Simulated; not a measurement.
# LiBr: the cell at several levels of theory

The task here is to estimate one member of a computed series from the others.

Code: an electronic-structure code. PAW datasets, plane waves, zero pressure. No spin polarisation and no zero-point or thermal motion.

### The system as given

Space group P6_3mc (No. 186), hexagonal; a = 4.140 Å, c = 6.693 Å in the conventional setting, 24.84 Å³ an atom. Li has 4 Br at 2.52–2.54 Å; Br has 4 Li at 2.52–2.54 Å.

As a file:

```cif
data_structure
_symmetry_space_group_name_H-M 'P6_3mc'
_symmetry_Int_Tables_number 186
_cell_length_a 4.1399
_cell_length_b 4.1399
_cell_length_c 6.6933
_cell_angle_alpha 90.000
_cell_angle_beta 90.000
_cell_angle_gamma 120.000
_cell_volume 99.34
loop_
_atom_site_label
_atom_site_type_symbol
_atom_site_symmetry_multiplicity
_atom_site_Wyckoff_symbol
_atom_site_fract_x
_atom_site_fract_y
_atom_site_fract_z
_atom_site_occupancy
Li1 Li 2 b 0.66667 0.33333 0.87688 1
Br1 Br 2 b 0.66667 0.33333 0.49812 1
```

The first run:

input.yaml reads:

```yaml
crystal:
  lattice:
    - [4.1398709784, 0.0, 0.0]
    - [-2.0699354892, 3.5852334357, 0.0]
    - [0.0, 0.0, 6.69329149]
  atoms:
    - { symbol: Li, position: [0.66666667, 0.33333333, 0.87687524] }
    - { symbol: Li, position: [0.33333333, 0.66666667, 0.37687524] }
    - { symbol: Br, position: [0.66666667, 0.33333333, 0.49812276] }
    - { symbol: Br, position: [0.33333333, 0.66666667, 0.99812276] }
kpoints:
  mp_grid: { grid: [6, 6, 4] }
hamiltonian:
  xc: pbe
scf:
  occupations: { method: fermi_dirac, width: 0.02 }
relax:
  f_tol: 0.005
  cell: {}
```

Launch:

```console
> dft run input.yaml --threads 2 --pin off --max-ram 2211MiB --backend cpu --events-out ev --progress --plain --runs-dir out
```

Steps of the session up to this table: PBE: cell and atoms; r2SCAN: cell and atoms; Relaxing with PBEsol; Relaxation with LDA; Relaxing with HSE06.

One table of the session follows, with a row left open; its other results are not shown here.

| level | a (Å) | c (Å) | volume (Å³/atom) |
| --- | --- | --- | --- |
| PBE | 4.189 | 6.750 | 25.648 |
| r2SCAN | ? | ? | ? |
| PBEsol | 4.131 | 6.625 | 24.475 |
| LDA | 4.046 | 6.481 | 22.969 |
| HSE06 | 4.162 | 6.697 | 25.122 |

**Question.** Estimate the row for r2SCAN.

The run gave: a (Å): 4.157; c (Å): 6.689; volume (Å³/atom): 25.026. In the column «a (Å)» it lies between PBEsol (4.131) and HSE06 (4.162).

What this shows: The first relaxation changed the volume by +3.3 % from the start. The volume runs from LDA (least) to PBE (most), a spread of 11.7 %, or 3.7 % in length if all axes shared it alike. The meshes differ: PBE 6×6×4, r2SCAN 6×6×4, PBEsol 6×6×4, LDA 6×6×4, HSE06 6×6×2.

Wall time of the runs with 4 atoms in the input: PBE relaxation, 8.1 s; PBEsol relaxation, 8.5 s; LDA relaxation, 12 s; r2SCAN relaxation, 23 s; HSE06 relaxation, 1.7 min. They ran on 2 threads of Arm Neoverse N1. Each time covers all that its run computed. The hosts were shared with other jobs. The program was a development build.
